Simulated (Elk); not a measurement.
**InP (F-43m), optical spectra: input and output**

Computed with PBEsol, all-electron APW+lo in Elk 11.2.3 with local patches, scalar-relativistic; not a measurement.

The folder already holds the converged ground state and the states on this k mesh.

The species files are Elk's own with the sphere radii set to In 2.39, P 2.02 bohr, and with local orbitals added for empty shells (P d).

Command:

```sh
OMP_NUM_THREADS=1 elk
```

Input:

```
tasks
  121

xctype
  22

rgkmax
  7.5

gmaxvr
  14.0

lmaxapw
  9

lmaxo
  7

lmaxi
  2

nrmtscf
  1.5

lradstp
  4

nempty
  15

epspot
  1e-06

epsengy
  0.0001

maxscl
  150

swidth
  0.007

lorbcnd
  .true.

nxlo
  3

intraband
  .false.

sppath
  './'

avec
  0.00000000000 5.53784240822 5.53784240822
  5.53784240822 0.00000000000 5.53784240822
  5.53784240822 5.53784240822 0.00000000000

atoms
  2
  'In.in'
  1
  0.000000000000 0.000000000000 0.000000000000   0.000 0.000 0.000
  'P.in'
  1
  0.750000000000 0.750000000000 0.750000000000   0.000 0.000 0.000

ngridk
  16 16 16

wplot
  100 100 0
  0.007350 0.742336

optcomp
  1 1
  2 2
  3 3
```

The program printed:

```
| Elk code version 11.2.3 started |

| Current task : 121 |

Info(dielectric):
 dielectric tensor written to EPSILON_ij.OUT
 optical conductivity written to SIGMA_ij.OUT
 for components
  i = 1, j = 1
  i = 2, j = 2
  i = 3, j = 3

| Elk code stopped |
```

The tasks finished; they iterate nothing.

**Optical peaks**

Independent-particle optical response of a crystal from Kohn-Sham bands on the k mesh, Lorentzian lines, no local fields or excitons; Cartesian axes as in the input; highest local maxima between 0.6 eV and the top less 1.5 eV.

| Property | Result |
| --- | --- |
| Window top | 20 eV |
| Line width | 0.1905 eV |
| Further gaussian width | 0.3 eV |
| Highest loss peak energy x | 14.23 eV |
| Highest loss peak height x | 3.769 |
| Highest eps2 peak energy x | 4.23 eV |
| Highest eps2 peak height x | 17.52 |

### Optical constants

Normal incidence from vacuum, light polarised along x.

- Line width: 0.1905 eV
- Further gaussian width: 0.3 eV

```
photon energy (eV)  refractive index  extinction  reflectivity  loss function  absorption (×10⁵ cm⁻¹)
               0.8             3.542       0.206        0.3147         0.0092                   0.167
               1.6             3.701       0.435        0.3358         0.0167                   0.705
               2.4             3.807       1.056        0.3714          0.033                    2.57
               3.2              3.53        1.41        0.3727         0.0477                   4.575
                 4             3.622       2.277        0.4542         0.0492                   9.229
               4.8             2.348        2.79        0.5055         0.0741                   13.57
               5.6             1.823         2.6        0.5049         0.0933                   14.76
               6.4             1.214       2.388        0.5421         0.1126                   15.49
               7.2             0.873       2.044        0.5456         0.1463                   14.91
                 8             0.725       1.764        0.5236         0.1934                    14.3
               8.8             0.567       1.551        0.5332         0.2366                   13.83
               9.6             0.492       1.354         0.515         0.3093                   13.18
              10.4             0.399       1.181        0.5241           0.39                   12.45
              11.2             0.345       0.979        0.5018          0.581                   11.12
                12             0.334       0.804        0.4489         0.9359                   9.775
              12.8             0.334       0.664        0.3987          1.453                   8.613
              13.6              0.32       0.495        0.3565          2.622                   6.827
              14.4             0.407       0.313        0.2167           3.67                    4.57
              15.2             0.543       0.203        0.1034          1.955                    3.13
                16             0.668       0.206        0.0541          1.154                   3.344
              16.8             0.699       0.228        0.0485          1.089                   3.877
              17.6             0.737       0.187        0.0341         0.8237                   3.331
              18.4             0.791       0.218         0.028          0.761                   4.072
              19.2             0.773       0.236        0.0334         0.8537                   4.587
                20              0.74        0.21        0.0363         0.8871                    4.26
```

Dielectric function:

```
Line width             : 0.1905 eV
Further gaussian width : 0.3 eV
```

| photon energy (eV) | dielectric real xx | dielectric imag xx |
| --- | --- | --- |
| 0.8 | 12.51 | 1.456 |
| 1.6 | 13.51 | 3.22 |
| 2.4 | 13.38 | 8.045 |
| 3.2 | 10.47 | 9.957 |
| 4 | 7.933 | 16.49 |
| 4.8 | -2.27 | 13.11 |
| 5.6 | -3.437 | 9.477 |
| 6.4 | -4.229 | 5.797 |
| 7.2 | -3.414 | 3.567 |
| 8 | -2.585 | 2.557 |
| 8.8 | -2.083 | 1.76 |
| 9.6 | -1.591 | 1.333 |
| 10.4 | -1.236 | 0.942 |
| 11.2 | -0.84 | 0.675 |
| 12 | -0.534 | 0.537 |
| 12.8 | -0.33 | 0.443 |
| 13.6 | -0.143 | 0.317 |
| 14.4 | 0.067 | 0.255 |
| 15.2 | 0.253 | 0.221 |
| 16 | 0.404 | 0.275 |
| 16.8 | 0.437 | 0.318 |
| 17.6 | 0.508 | 0.275 |
| 18.4 | 0.579 | 0.346 |
| 19.2 | 0.542 | 0.364 |
| 20 | 0.504 | 0.311 |

Known limits: semilocal gaps are low, and what follows the gap (onsets, screening, light masses) shifts with it; filled d bands lie too high at this level, so their transitions start too early; an audit marked the listed cell as up to 0.3 per cent off later refinements; this read-out of Elk was held against a second program or published values on a few crystals only; spectra summed at the mesh points alone; narrow gap on a mesh point, low-energy response too large.

It took 20 s on 1 thread of Arm Neoverse V1, with other jobs on the host, peak memory 0.05 GiB.
